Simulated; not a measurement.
Runs of the program on KNi2S2. Symmetry: I4/mmm, No. 139, tetragonal system. Conventional cell: a = 3.791 Å, b = 3.791 Å, c = 12.829 Å, α = 90.00°, β = 90.00°, γ = 90.00°. Ni (site symmetry -4m2) has 4 S at 2.36 Å and 4 Ni at 2.68 Å as nearest neighbours. K (site symmetry 4/mmm) has 8 S at 3.23 Å as nearest neighbours. S (site symmetry 4mm) is surrounded by 4 Ni at 2.36 Å.

```csv
spin,gap on the mesh (eV),pressure (GPa),moment (μB),largest force (eV/Å)
"collinear, random start",none,-7.4,2.43,1.56
"collinear, ferromagnetic start",none,-7.4,2.43,1.56
off,none,-8.8,-,(a)
"collinear, antiferromagnetic start",none,-7.4,2.43,1.56
```

Alike in all rows: task single point; level PBEsol; potentials or basis built-in PAW; cell as given; k mesh 10 × 10 × 10; cutoff (eV) 420; smearing fermi-dirac 0.05 eV.

Problem. Fill in the values left out.

Solution. (a) 2.03.

Caveats: the PAW data sets come from PBE, with cores solved anew for the run's functional, which leaves a small shift of forces and pressure; forces of over 1 eV/Å show positions far from the minimum, so gaps and moduli don't describe the material at rest; the starting moments weren't kept (some runs).

A gap of «none» marks a metal or a gap under the smearing width.

Timing: 4 timed runs behind this (PBEsol single point; inputs of 5 atoms) needed 16 s to 2 min of wall time each, on one thread of Intel Xeon at 2.3 GHz. Launch command: `dft run input.yaml --threads 1 --pin off --max-ram 3584MiB --backend cpu --events-out ev --progress --plain --runs-dir out`. The hosts were shared, and the program was a development build.
